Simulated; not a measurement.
Does a hole trap itself on S in La2Cu2SeSO2?

All numbers are calculated (PBE+U (Cu 4 eV, S 5.5 eV), collinear spin, no spin-orbit coupling; PAW set soft_2, 420 eV, k-mesh 2×2×2), not measured.

The relaxed host crystal (Kohn–Sham gap 2.22 eV):

```yaml
crystal:
  lattice:
    - [4.04565, 0.00000, 0.00000]
    - [0.00000, 4.04565, 0.00000]
    - [0.00000, 0.00000, 8.85357]
  atoms:
    - { symbol: Cu, position: [0.00000, 0.50000, 0.49227] }
    - { symbol: Cu, position: [0.50000, 0.00000, 0.49227] }
    - { symbol: La, position: [0.50000, 0.50000, 0.85900] }
    - { symbol: La, position: [0.00000, 0.00000, 0.14069] }
    - { symbol: O, position: [0.00000, 0.50000, 0.00229] }
    - { symbol: O, position: [0.50000, 0.00000, 0.00229] }
    - { symbol: S, position: [0.50000, 0.50000, 0.34291] }
    - { symbol: Se, position: [0.00000, 0.00000, 0.66828] }
```

One electron is taken from a supercell of 32 atoms over a uniform background. One run starts the hole on one S atom with its shell distorted, the others start it spread over all S atoms.

Task: Does it trap?

Result: 

| start | energy over the spread, relaxed state (eV) | moment on the S atom (μB) | largest moment elsewhere (μB) | mean distance to its nearest Cu (Å; 2.417 in the host) |
| --- | --- | --- | --- | --- |
| on one atom, shell distorted | 0.00 | 0.00 | 0.00 | 2.400 |
| spread, atoms relaxed | 0.00 | 0.00 | 0.00 | 2.402 |
| spread, atoms held | 0.04 | 0.00 | 0.00 | 2.417 |

The hole doesn't stay on the atom: the run that started there ends spread out, with the energy of the spread state.

Caveats: bands were filled unevenly over the k points at some point of the run; a moment set at the start was lost; open f or d shells may hold a state above the lowest; the odd electron ends without a moment, so a state with one unpaired electron may lie lower; the spread carrier fills a band of a small cell, which overstates trapping; the result hangs on the U chosen (Cu d, S p shells); only this site and start were tried; the spread state lost its moment, which can raise its energy.

The two relaxed runs reach essentially the same delocalised state, so their equal energies don't compare a trapped hole with a free one. They show only that the initial distortion didn't hold the charge on S. Letting the atoms relax around the spread hole gains just 0.04 eV, a weak lattice response.

This fits the usual picture of layered copper oxychalcogenides, whose valence-band top consists of Cu 3d states mixed with chalcogen p states in antibonding combination. The hole is shared across the covalent copper–chalcogen sheet, and localising it would cost band energy that a small local distortion probably can't repay. Removing antibonding charge should also strengthen the Cu–S bonds, consistent with their slight contraction from 2.417 to about 2.40 Å.

Sulfur is also not the most obvious site for a hole here, since Se 4p states lie higher than S 3p and Cu can be oxidised towards a d⁹ configuration. Failure to localise on S therefore doesn't establish that holes in this compound are free of self-trapping altogether.

Run times: 7 of the runs behind this took 6.8 to 69 s of wall time each (median 20 s), on 8 threads of AMD EPYC 9R45 (Zen 5). Among them: PBE+U single point (2 runs, 32 atoms), 7.2 to 14 s each; PBE+U cell relaxation (8 atoms), 20 s; PBE phonon run, 36 s; PBE+U relaxation (2 runs, 32 atoms), 49 to 69 s each. Launch command: `dft run input.yaml --threads 8 --pin off --max-ram 14336MiB --backend cpu --events-out ev --progress --plain --runs-dir out`. The times give a sense of scale, and aren't a controlled comparison. The machines were shared, so the times are rough. The program was a development build.
